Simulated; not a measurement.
Crystal: Al2O3.

```
Al O
1.0
     4.83556   -2.75217    0.00000
     4.83556    2.75217    0.00000
     0.00000    0.00000    4.92453
Al O
4 6
Cartesian
  1.6262 0.8834 4.5885
  8.0449 0.8834 4.5885
  1.6262 -0.8834 2.1263
  8.0449 -0.8834 2.1263
  4.8356 1.5462 2.4088
  2.1384 0.6608 2.8933
  7.5327 0.6608 2.8933
  2.1384 -0.6608 0.4310
  7.5327 -0.6608 0.4310
  4.8356 -1.5462 4.8711
```

Measurements of this composition are mostly on another form, of space group No. 167.

Base run:

* Program: an electronic-structure code
* Functional: PBE
* Potentials or basis: built-in PAW
* Cutoff: 250 eV
* Density cutoff: 1000 eV
* k mesh: 6 × 6 × 6
* Occupations: fermi-dirac, width 0.05 eV
* Spin: no spin polarisation

Its results: band gap on the k mesh 4.19 eV, indirect (least direct gap 4.20 eV); pressure 6.5 GPa; largest force 0.296 eV/Å.

Task: After a change of settings the same cell gave: band gap on the k mesh 4.35 eV, direct; pressure 4.6 GPa; largest force 0.172 eV/Å. Which change was it?
A. functional from PBE to r2SCAN; cutoff from 250 eV to 500 eV (not typed: the program's choice for these potentials)
B. cutoff from 250 eV to 420 eV (not typed: the program's choice for these potentials); k mesh from 6 × 6 × 6 to 3 × 3 × 3
C. functional from PBE to LDA; cutoff from 250 eV to 420 eV (not typed: the program's choice for these potentials)

Result: B.

Caveats: some runs use coarse meshes; the pressure holds a Pulay correction of +62.7 GPa for the finite cutoff (some runs); the cutoff lies under the one recommended for these potentials (some runs); odd divisions of the mesh miss points on the zone boundary, where band edges often lie, so the gap on the mesh can be too wide (some runs).

Wall time of the runs with 10 atoms in the input: PBE single point (2 runs), 0.96 to 2.6 s each; LDA band structure, 27 s; r2SCAN band structure, 28 s. They ran on 4 threads of Arm Neoverse V2. Launch command: `dft run input.yaml --threads 4 --pin off --max-ram 11264MiB --backend cpu --events-out ev --progress --plain --runs-dir out`. Each time covers all that its run computed. The hosts were shared, so the times are rough. The program was a development build.
